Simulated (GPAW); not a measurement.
Here is a GPAW 26.7.0 calculation.

Contents of run.py:

```python
from ase.calculators.mixing import SumCalculator
from ase.eos import EquationOfState
from ase.io import Trajectory
from ase.spacegroup import crystal
from ase.units import GPa
from dftd3.ase import DFTD3
from gpaw import GPAW, PW

# Nb 2a
atoms = crystal(['Nb'],
                basis=[[0.0, 0.0, 0.0]],
                spacegroup=229, setting=1,  # Im-3m
                cellpar=[3.3279, 3.3279, 3.3279, 90.0, 90.0, 90.0],
                primitive_cell=True)

traj = Trajectory('eos.traj', 'w')
volumes, energies = [], []
for x in [0.94, 0.96, 0.98, 1.0, 1.02, 1.04, 1.06]:
    a = atoms.copy()
    a.set_cell(atoms.cell * x**(1 / 3), scale_atoms=True)
    calc = GPAW(mode=PW(600),
                xc='MGGA_X_R2SCAN+MGGA_C_R2SCAN',
                kpts={'size': (11, 11, 11), 'gamma': True},
                occupations={'name': 'fermi-dirac', 'width': 0.05},
                nbands=15,
                convergence={'density': 1e-05, 'energy': 1e-05},
                maxiter=150,
                txt=f'eos-{x:.2f}.txt')
    a.calc = SumCalculator([calc, DFTD3(method='r2scan', damping='d3bj')])
    energies.append(a.get_potential_energy())
    volumes.append(a.get_volume())
    p = -a.get_stress()[:3].mean() / GPa
    calc.write(f'eos-{x:.2f}.gpw')
    traj.write(a)
    print(f'{x:.2f} {volumes[-1]:10.4f} A^3 {energies[-1]:14.6f} eV {p:9.3f} GPa', flush=True)

v0, e0, B = EquationOfState(volumes, energies, eos='birchmurnaghan').fit()
print(f'V0 = {v0:.4f} A^3, E0 = {e0:.6f} eV, B0 = {B / GPa:.2f} GPa')
```

Potentials or basis: GPAW PAW data sets (gpaw-data 1.2.1), pw.

Launch:

```console
$ OMP_NUM_THREADS=1 python run.py
```

Task: Estimate the equilibrium volume.

Result: 17.78 Å³/atom (rough: see the caveat).

Task: What does it give for the bulk modulus?

Result: 188 GPa (rough).

Energy against volume, from the lowest point:
| volume (Å³/atom) | energy (meV/atom) |
| --- | --- |
| 17.322 | 7.09 |
| 17.691 | 0.00 |
| 18.060 | 2.18 |
| 18.428 | 12.58 |
| 18.797 | 30.50 |
| 19.165 | 55.22 |
| 19.534 | 86.05 |

Caveat: the PAW data sets were made with another functional, which shifts forces and pressure a little.

Run time: the r2SCAN+D3(BJ) equation of state behind this took 4.6 min (wall time) on one thread of Arm Neoverse V1. The host was shared, so the time is rough.
